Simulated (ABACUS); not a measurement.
# SnSb under changes of volume

One of the cells (28.793 Å³/atom); the others are scaled copies at fixed shape and fractional positions:

```
Sb Sn
1.0
     0.00000    3.06500    3.06500
     3.06500    0.00000    3.06500
     3.06500    3.06500    0.00000
Sb Sn
1 1
Direct
  0.50000 0.50000 0.50000
  0.00000 0.00000 0.00000
```

Measurements of this composition are mostly on another form, of space group No. 166.

| Property | Result |
| --- | --- |
| Program | ABACUS 3.10.1 |
| Functional | PBE |
| Potentials or basis | PseudoDojo NC SR 0.4.1 PBE standard |
| Cutoff | 1361 eV |
| Density cutoff | 5442 eV |
| Basis | DZP LCAO (the cutoffs set its grid) |
| k mesh | 8 × 8 × 8 |
| Occupations | fermi-dirac, width 0.05 eV |
| Spin | no spin polarisation |

| volume (Å³/atom) | energy over the lowest point (meV/atom) | pressure (GPa) |
| --- | --- | --- |
| 27.066 | ? | ? |
| 27.642 | 34.40 | 5.1 |
| 28.217 | 18.92 | 3.6 |
| 28.793 | 8.27 | 2.3 |
| 29.369 | 2.15 | 1.2 |
| 29.945 | 0.00 | 0.2 |
| 30.521 | 1.10 | -0.8 |

Question: What does the run at 27.066 Å³/atom give?

Answer: Energy over the lowest point 55.55 meV/atom; pressure 6.7 GPa.

Worked out: A Birch-Murnaghan fit of order 3 (a polynomial in V^(-2/3)) to the other rows has its minimum at 30.02 Å³/atom with B0 = V·E''(V) = 49 GPa and B' = 5.8. It gives 55.71 meV/atom at 27.066 Å³/atom, against the run's 55.55, and -dE/dV = 6.8 GPa, against 6.7.

Energies are extrapolated to zero smearing.

Caveats: the atomic orbitals were generated for these runs and aren't a published set; the basis of atomic orbitals isn't converged, which shifts pressures, moduli and gaps.

Cost: 7 timed runs behind this (PBE equation of state; inputs of 2 atoms) took 5.4 to 6.4 s of wall time each (median 6 s), on 4 MPI ranks of Intel Xeon at 2.6 GHz (Ice Lake). Launch command: `OMP_NUM_THREADS=1 mpirun -np 4 abacus > log`. The hosts were shared with other jobs, which can slow a run.
